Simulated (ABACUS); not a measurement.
# MgSe (F-43m) in ABACUS: a series of runs

One crystal, MgSe, is run at these levels: PBEsol; tasks: equation of state.

Program: ABACUS 3.10.1. These are calculated values, not measurements. Logs are shortened: lines on timing, memory, paths and dates and some standing lists are left out, and cuts for length are marked.

## 1. The structure

The structure is cubic, space group F-43m (No. 216). Conventional cell: a = 5.938 Å, b = 5.938 Å, c = 5.938 Å, α = 90.00°, β = 90.00°, γ = 90.00°. Se (site symmetry -43m) is surrounded by 4 Mg at 2.57 Å. Mg (site symmetry -43m) has 4 Se at 2.57 Å as nearest neighbours.

The cell comes from a database or a generator and needn't be the stable form of this composition.

## 2. Equation of state, PBEsol, 24.60 Å³/atom (volume scaled by 0.94)

Contents of run_abacus.py:

```python
"""ABACUS run from a structure file: ASE reads it, the script writes STRU, KPT and INPUT."""
import re
import subprocess
from ase.io import read
from ase.units import Bohr

atoms = read("POSCAR")
atoms = atoms[(-atoms.numbers).argsort(kind="stable")]  # ABACUS lists atoms element by element
pseudo = {'Se': 'Se_ONCV_PBE-1.2.upf', 'Mg': 'Mg_ONCV_PBE-1.2.upf'}
orbital = {}
magmoms = None
kmesh = [6, 6, 6]
params = {
    'suffix': 'MgSe',
    'calculation': 'scf',
    'basis_type': 'pw',
    'pseudo_dir': './',
    'symmetry': 1,
    'dft_functional': 'pbesol',
    'ecutwfc': 87,
    'pseudo_rcut': 7,
    'nspin': 1,
    'nbands': 12,
    'ks_solver': 'dav',
    'smearing_method': 'fd',
    'smearing_sigma': 0.00367493,
    'scf_thr': 1e-08,
    'scf_nmax': 100,
    'mixing_type': 'broyden',
    'mixing_beta': 0.7,
    'cal_force': 1,
    'cal_stress': 1,
    'kpar': 4,
}

symbols = atoms.get_chemical_symbols()
elements = list(dict.fromkeys(symbols))
lines = ["ATOMIC_SPECIES"] + [f"{e} {atoms.get_masses()[symbols.index(e)]:.4f} {pseudo[e]}" for e in elements]
if orbital:
    lines += ["", "NUMERICAL_ORBITAL"] + [orbital[e] for e in elements]
lines += ["", "LATTICE_CONSTANT", f"{1 / Bohr:.10f}", "", "LATTICE_VECTORS"]
lines += [" ".join(f"{x:.10f}" for x in v) for v in atoms.cell]
lines += ["", "ATOMIC_POSITIONS", "Direct"]
for e in elements:
    lines += ["", e, "0.0", str(symbols.count(e))]
    for i, p in enumerate(atoms.get_scaled_positions(wrap=False)):
        if symbols[i] == e:
            mag = "" if magmoms is None else " mag " + " ".join(str(x) for x in (magmoms[i] if isinstance(magmoms[i], list) else [magmoms[i]]))
            lines.append(" ".join(f"{x:.10f}" for x in p) + " 1 1 1" + mag)
open("STRU", "w").write("\n".join(lines) + "\n")
open("KPT", "w").write("K_POINTS\n0\nGamma\n%d %d %d 0 0 0\n" % tuple(kmesh))
open("INPUT", "w").write("INPUT_PARAMETERS\n" + "".join(f"{k:<20s}{v}\n" for k, v in params.items()))

done = subprocess.run(['mpirun', '-np', '4', 'abacus'])
if done.returncode:
    raise SystemExit(done.returncode)
log = open("OUT.MgSe/running_scf.log").read()
print("final energy (eV):", re.findall(r"FINAL_ETOT_IS (\S+)", log))
```

Contents of POSCAR:

```
MgSe
1.0
    0.0000000000      2.9083203270      2.9083203270
    2.9083203270      0.0000000000      2.9083203270
    2.9083203270      2.9083203270      0.0000000000
Se Mg
1 1
Direct
    0.7500000000      0.7500000000      0.7500000000
    0.0000000000      0.0000000000      0.0000000000
```

Potentials or basis: SG15 ONCV 1.2 PBE, plane waves.

Launch:

```
OMP_NUM_THREADS=1 python run_abacus.py > log
```

running log:

```text
ABACUS v3.10.1

               Atomic-orbital Based Ab-initio Computation at UStc

 ------------------------------------------------------------------------------------

 READING GENERAL INFORMATION
                           global_out_dir = OUT.MgSe/
                           global_in_card = INPUT
                               pseudo_dir = ./
                              orbital_dir =
                                    DSIZE = 4
                                    GSIZE = 1

 READING UNITCELL INFORMATION
                                    ntype = 2
                  lattice constant (Bohr) = 1.88973
              lattice constant (Angstrom) = 1

 READING ATOM TYPE 1
                               atom label = Se
                      L=0, number of zeta = 1
                      L=1, number of zeta = 1
                      L=2, number of zeta = 1
             number of atom for this type = 1

 READING ATOM TYPE 2
                               atom label = Mg
                      L=0, number of zeta = 1
                      L=1, number of zeta = 1
                      L=2, number of zeta = 1
             number of atom for this type = 1

                        TOTAL ATOM NUMBER = 2
DIRECT COORDINATES
    atom                   x                   y                   z     mag                  vx                  vy                  vz
taud_Se1            0.7500000000        0.7500000000        0.7500000000  0.0000        0.0000000000        0.0000000000        0.0000000000
taud_Mg1            0.0000000000        0.0000000000        0.0000000000  0.0000        0.0000000000        0.0000000000        0.0000000000

                          Volume (Bohr^3) = 332.012
                             Volume (A^3) = 49.199

 Lattice vectors: (Cartesian coordinate: in unit of a_0)
                   +0            +2.90832            +2.90832
             +2.90832                  +0            +2.90832
             +2.90832            +2.90832                  +0
 Reciprocal vectors: (Cartesian coordinate: in unit of 2 pi/a_0)
            -0.171921           +0.171921           +0.171921
            +0.171921           -0.171921           +0.171921
            +0.171921           +0.171921           -0.171921
 The esolver type has been set to : ksdft_pw

                PAO radial cut off (Bohr) = 7

 Read in pseudopotential file is Se_ONCV_PBE-1.2.upf
                     pseudopotential type = NC
          exchange-correlation functional = PBE
                 nonlocal core correction = 0
                        valence electrons = 6
                                     lmax = 2
                           number of zeta = 0
                     number of projectors = 6
                           L of projector = 0
                           L of projector = 0
                           L of projector = 1
                           L of projector = 1
                           L of projector = 2
                           L of projector = 2
 XC functional updated to : pbesol
          exchange-correlation functional = PBESOL
                PAO radial cut off (Bohr) = 7

 Read in pseudopotential file is Mg_ONCV_PBE-1.2.upf
                     pseudopotential type = NC
          exchange-correlation functional = PBE
                 nonlocal core correction = 0
                        valence electrons = 10
                                     lmax = 1
                           number of zeta = 0
                     number of projectors = 4
                           L of projector = 0
                           L of projector = 0
                           L of projector = 1
                           L of projector = 1
 XC functional updated to : pbesol
          exchange-correlation functional = PBESOL
     initial pseudo atomic orbital number = 0

 SETUP THE ELECTRONS NUMBER
            electron number of element Se = 6
      total electron number of element Se = 6
            electron number of element Mg = 10
      total electron number of element Mg = 10
            AUTOSET number of electrons:  = 16
                           occupied bands = 8
                                   NBANDS = 12
                                   NLOCAL = 18

%%%%%%%%%%%%%%%%%%%%%%%%%%%%%%%%%%%%%%%%%%%%%%%%%%%%%%%%%%%%%%%%%%%%%%%%%%%%%%%%%%%%%%%%%%%%%%%%%%%%%%%%%%
 Warning: the number of valence electrons in pseudopotential > 2 for Mg: [Ne] 3s2
 Pseudopotentials with additional electrons can yield (more) accurate outcomes, but may be less efficient.
 If you're confident that your chosen pseudopotential is appropriate, you can safely ignore this warning.
%%%%%%%%%%%%%%%%%%%%%%%%%%%%%%%%%%%%%%%%%%%%%%%%%%%%%%%%%%%%%%%%%%%%%%%%%%%%%%%%%%%%%%%%%%%%%%%%%%%%%%%%%%

 SETUP THE PLANE WAVE BASIS
 energy cutoff for charge/potential (unit:Ry) = 348
            fft grid for charge/potential = [ 48, 48, 48 ]
                        fft grid division = [ 1, 1, 1 ]
        big fft grid for charge/potential = [ 48, 48, 48 ]
                                     nbxx = 110592
                                     nrxx = 110592

 SETUP PLANE WAVES FOR CHARGE/POTENTIAL
                    number of plane waves = 36325
                         number of sticks = 1453

 PARALLEL PW FOR CHARGE/POTENTIAL
[... 52 lines left out ...]
                                       C4 = 0
                                       C6 = 0
                                       S1 = 6
                                       S3 = 0
                                       S4 = 6
                                       S6 = 0
               POINT GROUP IN SPACE GROUP = T_d

 SETUP K-POINTS
                                    nspin = 1
                   Input type of k points = Monkhorst-Pack(Gamma)
                                   nkstot = 216
                       right hand lattice = 1
(for reciprocal lattice: )
                             BRAVAIS TYPE = 2
                     BRAVAIS LATTICE NAME = 02. Cubic I (body-centered)
                                    ibrav = 2
                       right hand lattice = 1
(for k-lattice: )
                             BRAVAIS TYPE = 2
                     BRAVAIS LATTICE NAME = 02. Cubic I (body-centered)
                                    ibrav = 2
                       right hand lattice = 1
                        ROTATION MATRICES = 48
                               nkstot_ibz = 16
K-POINTS REDUCTION ACCORDING TO SYMMETRY
     IBZ    DIRECT_X    DIRECT_Y    DIRECT_Z  WEIGHT  ibz2bz
       1  0.00000000  0.00000000  0.00000000  0.0046       0
       2  0.16666667  0.16666667  0.16666667  0.0370       1
       3  0.33333333  0.33333333  0.33333333  0.0370       2
       4  0.50000000  0.50000000  0.50000000  0.0185       3
       5  0.16666667  0.16666667  0.00000000  0.0278       7
       6  0.33333333  0.33333333  0.16666667  0.1111       8
[... 8 lines left out ...]
      15  0.50000000  0.33333333 -0.33333333  0.1111      52
      16  0.50000000  0.33333333 -0.16666667  0.0556      58

                               nkstot now = 16
[... K-POINTS DIRECT COORDINATES: 16 rows ...]

           k-point number in this process = 4
       minimum distributed K point number = 4
[... stars of the k points ...]

[... K-POINTS CARTESIAN COORDINATES: 4 rows ...]

[... K-POINTS DIRECT COORDINATES: 4 rows ...]

 SETUP PLANE WAVES FOR WAVE FUNCTIONS
     energy cutoff for wavefunc (unit:Ry) = 87
              fft grid for wave functions = [ 48, 48, 48 ]
                    number of plane waves = 5209
                         number of sticks = 397

 PARALLEL PW FOR WAVE FUNCTIONS
     PROC   COLUMNS(POT)             PW
        1            397           5209
 --------------- sum -------------------
        1            397           5209

 SETUP NONLOCAL PSEUDOPOTENTIALS IN PLANE WAVE BASIS
 Se non-local projectors:
 projector 1 L=0
 projector 2 L=0
 projector 3 L=1
 projector 4 L=1
 projector 5 L=2
 projector 6 L=2
 Mg non-local projectors:
 projector 1 L=0
 projector 2 L=0
 projector 3 L=1
 projector 4 L=1
      TOTAL NUMBER OF NONLOCAL PROJECTORS = 26

 Init Non-Local PseudoPotential table :
 Init Non-Local-Pseudopotential done.

                                     npwx = 4573

 -------------------------------------------
 SELF-CONSISTENT
 -------------------------------------------
                                 init_chg = atomic

 PW ALGORITHM --------------- ION=   1  ELEC=   1--------------------------------
 Notice: Threshold on eigenvalues was too large.
 hsover_error=0.16 > DRHO=0.0852118
 Origin diag ethr = 0.01
 New diag ethr = 0.000532574

 Density error is 0.0853436865712
                          Error Threshold = 0.000532573964567
----------------------------------------------------------
     Energy           Rydberg                 eV
----------------------------------------------------------
 E_KohnSham     -127.4730696814      -1734.3600892182
 E_Harris       -128.5038201963      -1748.3841694370
 E_Fermi        0.3629491917         4.9381770913
----------------------------------------------------------
[... 63 lines left out ...]
 Density error is 1.21894544043e-09
                          Error Threshold = 8.29576038195e-11
----------------------------------------------------------
     Energy           Rydberg                 eV
----------------------------------------------------------
 E_KohnSham     -127.4898652454      -1734.5886045897
 E_KS(sigma->0) -127.4898652454      -1734.5886045897
 E_Harris       -127.4899743197      -1734.5900886209
 E_band         -26.6538102940       -362.6436934097
 E_one_elec     -84.9521286848       -1155.8330073425
 E_Hartree      40.8236371907        555.4340788785
 E_xc           -17.8789438438       -243.2555104974
 E_Ewald        -65.4824299076       -890.9341656283
 E_entropy(-TS) -0.0000000000        -0.0000000000
 E_descf        0.0000000000         0.0000000000
 E_exx          0.0000000000         0.0000000000
 E_Fermi        0.4082153124         5.5540542589
----------------------------------------------------------

 charge density convergence is achieved
 final etot is -1734.5886046 eV
 EFERMI = 5.5540542589 eV

 STATE ENERGY(eV) AND OCCUPATIONS    NSPIN == 1
 1/4 kpoint (Cartesian) = 0.0000 0.0000 0.0000 (4573 pws)
       1       -70.1621     0.00925926
       2       -36.9258     0.00925926
       3       -36.9258     0.00925926
       4       -36.9258     0.00925926
       5       -7.95925     0.00925926
       6        3.88600     0.00925926
       7        3.88600     0.00925926
       8        3.88600     0.00925926
       9        6.62664    4.46918e-12
      10        11.0626    1.31899e-50
      11        11.0626    1.31899e-50
      12        11.0626    1.31899e-50
[... 29 lines left out ...]
 4/4 kpoint (Cartesian) = 0.085960 0.085960 0.085960 (4512 pws)
       1       -70.1619      0.0370370
       2       -36.9279      0.0370370
       3       -36.9262      0.0370370
       4       -36.9262      0.0370370
       5       -7.29098      0.0370370
       6       0.364919      0.0370370
       7        3.48863      0.0370370
       8        3.48863      0.0370370
       9        8.17077    6.91985e-25
      10        10.7778    1.56871e-47
      11        10.7778    1.56871e-47
      12        12.1092    4.28228e-59

------------------------------------------------------------------------------------------
 TOTAL-FORCE (eV/Angstrom)
------------------------------------------------------------------------------------------
                       Se1         0.0000000000         0.0000000000         0.0000000000
                       Mg1         0.0000000000         0.0000000000         0.0000000000
------------------------------------------------------------------------------------------

----------------------------------------------------------------
 TOTAL-STRESS (KBAR)
----------------------------------------------------------------
        40.4829468663         0.0000000000         0.0000000000
         0.0000000000        40.4829468663        -0.0000000000
         0.0000000000        -0.0000000000        40.4829468663
----------------------------------------------------------------
 TOTAL-PRESSURE: 40.482947 KBAR

 --------------------------------------------
 !FINAL_ETOT_IS -1734.5886045897432268 eV
 --------------------------------------------
```

It took 10 s on 4 MPI ranks of Intel Xeon Platinum 8375C at 2.90GHz (Ice Lake), shared host; peak memory 0.36 GiB.

What came out:

| Item | Value |
| --- | --- |
| Free energy | -1734.5886 eV |
| Pressure | 4.0 GPa |
| Band gap on the k mesh | 2.74 eV, direct |

Caveat: the potentials were made for another functional, which shifts forces and pressure.

## 3. Equation of state, PBEsol, 25.65 Å³/atom (volume scaled by 0.98)

run_abacus.py is that of step 2.

Contents of POSCAR:

```
MgSe
1.0
    0.0000000000      2.9490014046      2.9490014046
    2.9490014046      0.0000000000      2.9490014046
    2.9490014046      2.9490014046      0.0000000000
Se Mg
1 1
Direct
    0.7500000000      0.7500000000      0.7500000000
    0.0000000000      0.0000000000      0.0000000000
```

Potentials or basis: SG15 ONCV 1.2 PBE, plane waves.

Launch:

```
OMP_NUM_THREADS=1 python run_abacus.py > log
```

It took 11 s on 4 MPI ranks of Intel Xeon Platinum 8375C at 2.90GHz (Ice Lake), shared host; peak memory 0.4 GiB.

It converged, with:

```yaml
Free_energy: -1734.6261 eV
Pressure: 1.6 GPa
Band_gap_on_the_k_mesh: 2.56 eV, direct
```

Caveat: the potentials were made for another functional, which shifts forces and pressure.

## 4. Equation of state, PBEsol, 26.69 Å³/atom (volume scaled by 1.02)

run_abacus.py is that of step 3.

Contents of POSCAR:

```
MgSe
1.0
    0.0000000000      2.9885900400      2.9885900400
    2.9885900400      0.0000000000      2.9885900400
    2.9885900400      2.9885900400      0.0000000000
Se Mg
1 1
Direct
    0.7500000000      0.7500000000      0.7500000000
    0.0000000000      0.0000000000      0.0000000000
```

Launch:

```
OMP_NUM_THREADS=1 python run_abacus.py > log
```

It took 9.9 s on 4 MPI ranks of Intel Xeon Platinum 8375C at 2.90GHz (Ice Lake), shared host; peak memory 0.4 GiB.

Results (log left out):

```
Free energy            : -1734.6348 eV
Pressure               : -0.3 GPa
Band gap on the k mesh : 2.39 eV, direct
```

Caveat: the potentials were made for another functional, which shifts forces and pressure.

## 5. Equation of state, PBEsol, 27.74 Å³/atom (volume scaled by 1.06)

run_abacus.py is that of step 4.

Contents of POSCAR:

```
MgSe
1.0
    0.0000000000      3.0271567459      3.0271567459
    3.0271567459      0.0000000000      3.0271567459
    3.0271567459      3.0271567459      0.0000000000
Se Mg
1 1
Direct
    0.7500000000      0.7500000000      0.7500000000
    0.0000000000      0.0000000000      0.0000000000
```

Launch:

```
OMP_NUM_THREADS=1 python run_abacus.py > log
```

It took 13 s on 4 MPI ranks of Intel Xeon Platinum 8375C at 2.90GHz (Ice Lake), shared host; peak memory 0.4 GiB.

It converged, with:

```yaml
Free_energy: -1734.6201 eV
Pressure: -2.0 GPa
Band_gap_on_the_k_mesh: 2.24 eV, direct
```

Caveat: the potentials were made for another functional, which shifts forces and pressure.

## 6. Equation of state, PBEsol

Potentials or basis: SG15 ONCV 1.2 PBE, plane waves.

This step only gathers the single runs of the series.

Results:

- Equilibrium volume: 26.53 Å³/atom
- Bulk modulus: 47 GPa
- Pressure derivative of the bulk modulus: 4.1 (rough: it moves with the points fitted)

Energy against volume, from the lowest point:
```csv
volume (Å³/atom),energy (meV/atom)
24.600,23.12
25.646,4.38
26.693,0.00
27.740,7.35
```

Caveat: the potentials were made for another functional, which shifts forces and pressure.
